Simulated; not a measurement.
# Why doesn't this Ni₃S₄ calculation finish?

We look at Ni₃S₄: a measured crystal structure (space group Fd-3m), with 14 atoms per cell. Source: COD entry 9009863; it may be a high-temperature, high-pressure or metastable form.

Theory: DFT, PBE, PAW, plane waves, scalar-relativistic.

```yaml
crystal:
  lattice:
    - [0.0, 4.7285, 4.7285]
    - [4.7285, 0.0, 4.7285]
    - [4.7285, 4.7285, 0.0]
  atoms:
    - { symbol: Ni, position: [0.5, 0.5, 0.5] }
    - { symbol: Ni, position: [0.75, 0.75, 0.75] }
    - { symbol: Ni, position: [0.125, 0.125, 0.125] }
    - { symbol: Ni, position: [0.625, 0.125, 0.125] }
    - { symbol: Ni, position: [0.125, 0.125, 0.625] }
    - { symbol: Ni, position: [0.125, 0.625, 0.125] }
    - { symbol: S, position: [0.365, 0.365, 0.365] }
    - { symbol: S, position: [0.345, 0.885, 0.885] }
    - { symbol: S, position: [0.365, 0.365, 0.905] }
    - { symbol: S, position: [0.885, 0.345, 0.885] }
    - { symbol: S, position: [0.905, 0.365, 0.365] }
    - { symbol: S, position: [0.885, 0.885, 0.885] }
    - { symbol: S, position: [0.365, 0.905, 0.365] }
    - { symbol: S, position: [0.885, 0.885, 0.345] }
hamiltonian:
  xc: pbe
  pseudopotentials: { kind: paw }
basis:
  ecutwfc: 420
kpoints:
  mp_grid: { grid: [3, 3, 3] }
scf:
  occupations: { method: gaussian, width: 0.02 }
  lower_state_search: "off"
  algorithm: density_mixing
  max_iter: 50
  mixing: { algorithm: anderson, ndim: 1, beta: 1.0, preconditioner: kerker }
output:
  forces: true
  stress: true
```

The starting density is a sum of atomic densities corrected by a trained network, so it is already close to self-consistency.

Spin is off, though the compound may be magnetic.

Launched as:
```sh
dft run input.yaml --threads 2 --pin off --max-ram 5120MiB --backend cpu --events-out ev --progress --plain --runs-dir out
```

It took 86 s on 2 threads of Arm Neoverse V1, on a shared host, peak memory 0.55 GiB.

```
SCF iter   1: F=—  HF=-42260.156090 eV  |F-HF|=—  |Δ(HF+E_count)|=         —  Δρ=1.11e-2  dr2=1.82e-1  ethr=1.77e-3  ⟨swp⟩=6.5  Hψ=1388  notcnv=0  defer=2
SCF iter   2: F=—  HF=-42260.543703 eV  |F-HF|=—  |Δ(HF+E_count)|=   3.88e-1  Δρ=6.34e-2  dr2=7.20e0  ethr=1.16e-4  ⟨swp⟩=3.0  Hψ=791  notcnv=0  defer=29
SCF iter   3: F=—  HF=-42278.675308 eV  |F-HF|=—  |Δ(HF+E_count)|=    1.81e1  Δρ=3.49e-1  dr2=2.05e2  ethr=1.16e-4  ⟨swp⟩=4.8  Hψ=1187  notcnv=0  defer=30
SCF iter   4: F=—  HF=-42624.110136 eV  |F-HF|=—  |Δ(HF+E_count)|=    3.45e2  Δρ=1.13e0  dr2=2.27e3  ethr=1.16e-4  ⟨swp⟩=9.8  Hψ=1592  notcnv=0  defer=27
SCF iter   5: F=—  HF=-44111.440474 eV  |F-HF|=—  |Δ(HF+E_count)|=    1.49e3  Δρ=1.89e0  dr2=6.29e3  ethr=1.16e-4  ⟨swp⟩=13.8  Hψ=4092  notcnv=0  defer=27
SCF iter   6: F=—  HF=-45540.802613 eV  |F-HF|=—  |Δ(HF+E_count)|=    1.43e3  Δρ=2.11e0  dr2=6.82e3  ethr=1.16e-4  ⟨swp⟩=16.8  Hψ=4250  notcnv=0  defer=34
SCF iter   7: F=—  HF=-46035.555370 eV  |F-HF|=—  |Δ(HF+E_count)|=    4.95e2  Δρ=2.30e0  dr2=7.90e3  ethr=1.16e-4  ⟨swp⟩=19.2  Hψ=5346  notcnv=0  defer=31
[... 36 iterations left out ...]
SCF iter  44: F=—  HF=-46715.094344 eV  |F-HF|=—  |Δ(HF+E_count)|=    1.62e2  Δρ=2.36e0  dr2=8.34e3  ethr=1.16e-4  ⟨swp⟩=19.5  Hψ=5352  notcnv=0  defer=22
SCF iter  45: F=—  HF=-46553.100873 eV  |F-HF|=—  |Δ(HF+E_count)|=    1.62e2  Δρ=2.36e0  dr2=8.34e3  ethr=1.16e-4  ⟨swp⟩=20.2  Hψ=6204  notcnv=0  defer=29
SCF iter  46: F=—  HF=-46715.114981 eV  |F-HF|=—  |Δ(HF+E_count)|=    1.62e2  Δρ=2.36e0  dr2=8.34e3  ethr=1.16e-4  ⟨swp⟩=19.8  Hψ=5944  notcnv=0  defer=27
SCF iter  47: F=—  HF=-46553.087618 eV  |F-HF|=—  |Δ(HF+E_count)|=    1.62e2  Δρ=2.36e0  dr2=8.34e3  ethr=1.16e-4  ⟨swp⟩=19.0  Hψ=6218  notcnv=0  defer=31
SCF iter  48: F=—  HF=-46715.125554 eV  |F-HF|=—  |Δ(HF+E_count)|=    1.62e2  Δρ=2.36e0  dr2=8.35e3  ethr=1.16e-4  ⟨swp⟩=21.0  Hψ=10548  notcnv=0
SCF iter  49: F=—  HF=-46553.276561 eV  |F-HF|=—  |Δ(HF+E_count)|=    1.62e2  Δρ=2.36e0  dr2=8.35e3  ethr=1.16e-4  ⟨swp⟩=26.2  Hψ=13131  notcnv=0
SCF iter  50: F=—  HF=-46714.178025 eV  |F-HF|=—  |Δ(HF+E_count)|=    1.61e2  Δρ=2.36e0  dr2=8.35e3  ethr=1.16e-4  ⟨swp⟩=16.8  Hψ=9939  notcnv=0
did not converge after 50 iterations: dr2 = 8.35e3 (threshold 1.00e-7), under the density mixer `anderson`; [...]
```

Q: What is the cause, and what cures it?

A: The run falls into a cycle of 2 steps and the residual stays around 8e+03 eV: the energy estimate swings by 160 eV, as each step overshoots and the next one undoes it. The setting at fault is “linear mixing, β 1.0, Kerker”: with the default settings (MSR1 mixing, preconditioner Resta) the same cell converges in 7 iterations, with no gap on the k-mesh. Simple mixing is stable only while β stays under 2 divided by the largest eigenvalue of the (preconditioned) dielectric matrix; here it overshoots. Changes that cure it: mixing history raised to 8 (13 iterations); a switch to direct minimisation allowed after 20 iterations, with a limit of 50 (31 iterations). No help: preconditioner removed (cycles, last residual 1e+05 eV); β lowered to 0.25 (cycles, last residual 9e+01 eV).
